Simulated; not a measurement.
## YbNi2 under changes of volume

One of the cells (14.907 Å³/atom); the others are scaled copies at fixed shape and fractional positions:

```xyz
6
Lattice="0.0000 3.5495 3.5495 3.5495 0.0000 3.5495 3.5495 3.5495 0.0000" Properties=species:S:1:pos:R:3 pbc="T T T"
Yb    5.3243    5.3243    5.3243
Yb    3.5495    3.5495    3.5495
Ni    2.6621    0.8874    2.6621
Ni    2.6621    2.6621    0.8874
Ni    0.8874    2.6621    2.6621
Ni    0.8874    0.8874    0.8874
```

| Item | Value |
| --- | --- |
| Program | unnamed code |
| Functional | PBE |
| Dispersion | D3(BJ) |
| Potentials or basis | built-in PAW |
| Cutoff | 420 eV (not typed: the program's choice for these potentials) |
| k mesh | 7 × 7 × 7 |
| Occupations | fermi-dirac, width 0.05 eV |
| Spin | collinear spin, ferromagnetic start |
| Starting moments | [1.0, 1.0, 1.0, 1.0, 1.0, 1.0] μB |

| volume (Å³/atom) | energy over the lowest point (meV/atom) | pressure (GPa) | moment (μB per cell) |
| --- | --- | --- | --- |
| 14.012 | 5.93 | 4.5 | 0.00 |
| 14.310 | 0.47 | 1.7 | 0.00 |
| 14.609 | 0.00 | -0.9 | 0.00 |
| 14.907 | ? | ? | ? |
| 15.205 | 11.86 | -5.1 | 0.25 |
| 15.503 | 23.22 | -6.9 | 0.38 |
| 15.801 | 37.66 | -8.5 | 0.48 |

Problem. What does the run at 14.907 Å³/atom give?

Solution. Energy over the lowest point 3.97 meV/atom; pressure -3.1 GPa; moment 0.00 μB per cell.

Worked out: A Birch-Murnaghan fit of order 3 (a polynomial in V^(-2/3)) to the other rows has its minimum at 14.49 Å³/atom with B0 = V·E''(V) = 121 GPa and B' = 4.9. It gives 3.97 meV/atom at 14.907 Å³/atom, against the run's 3.97, and -dE/dV = -3.2 GPa, against -3.1. A parabola through the other rows of the moment, of slope 0.294 μB per Å³/atom there, gives 0.12 μB, against the run's 0.00.

Energies are extrapolated to zero smearing.

Caveats: without U or exact exchange the f levels are misplaced, which can close gaps and shift moments and volumes; pairwise dispersion overbinds metals, which lowers pressure and volume; the starting moments weren't kept.

Timing: 7 timed runs behind this (PBE+D3(BJ) single point; inputs of 6 atoms) took 27 to 37 s of wall time each (median 31 s), on 2 threads of Arm Neoverse V2. Launch command: `dft run input.yaml --threads 2 --pin off --max-ram 5120MiB --backend cpu --events-out ev --progress --plain --runs-dir out`. The hosts were shared, and the program was a development build.
